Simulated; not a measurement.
**What internal relaxation does to the elastic constants of AlNi₂**

These are results of DFT PBE, scalar-relativistic, plane waves, PAW, not measurements. Cutoff 420 eV, 12×12×8 k-points (Γ-centred), Fermi-Dirac smearing of 0.15 eV. No spin polarisation.

The cell, relaxed at this level:
```
CELL_PARAMETERS angstrom
4.02982 0.00000 0.00000
-2.01491 3.48992 0.00000
0.00000 0.00000 4.96861
ATOMIC_POSITIONS crystal
Al 0.33333 0.66667 0.19171
Al 0.66667 0.33333 0.80829
Ni 0.33333 0.66667 0.68698
Ni 0.66667 0.33333 0.31302
Ni 0.00000 0.00000 0.50000
Ni 0.00000 0.00000 0.00000
```

In a metal, frequencies and elastic constants depend on the k mesh and the smearing, soft modes and shear constants most. Spin polarisation was left out, and a magnetic state may lie lower.

Clamped-ion constants (GPa, Voigt order; atoms follow the strain homogeneously):
C11 = 305.7, C12 = 129.5, C13 = 78.5, C14 = -59.9, C22 = 305.7, C23 = 78.5, C24 = 59.9, C33 = 343.7, C44 = 43.7, C55 = 43.7, C56 = -60.0, C66 = 88.1 GPa; the others vanish.

Q: What are the constants once the atoms relax in each strained cell?

A:
```
300.0 134.7  77.9 -61.2   0.0   0.0
134.7 300.0  77.9  61.2   0.0   0.0
 78.0  78.0 342.5   0.0   0.0   0.0
-61.2  61.2   0.0  41.8   0.0   0.0
  0.0   0.0   0.0   0.0  41.8 -61.2
  0.0   0.0   0.0   0.0 -61.2  82.6
```
The Voigt shear modulus goes from 79.7 to 76.7 GPa and the Voigt bulk modulus from 169.8 to 169.3 GPa. Relaxation subtracts ΛᵀK⁻¹Λ/V, with Λ the forces that a strain puts on the atoms and K the zone-centre force constants. At a stable cell this can only lower the diagonal constants, and it acts only for strains that share their symmetry with an optical mode; elsewhere, and where the coupling is weak, the constants hardly move.

Cost: 2 runs of about 27 core-minutes in all, on Intel Xeon Processor @ 2.70GHz, Arm Neoverse V2 (shared hosts).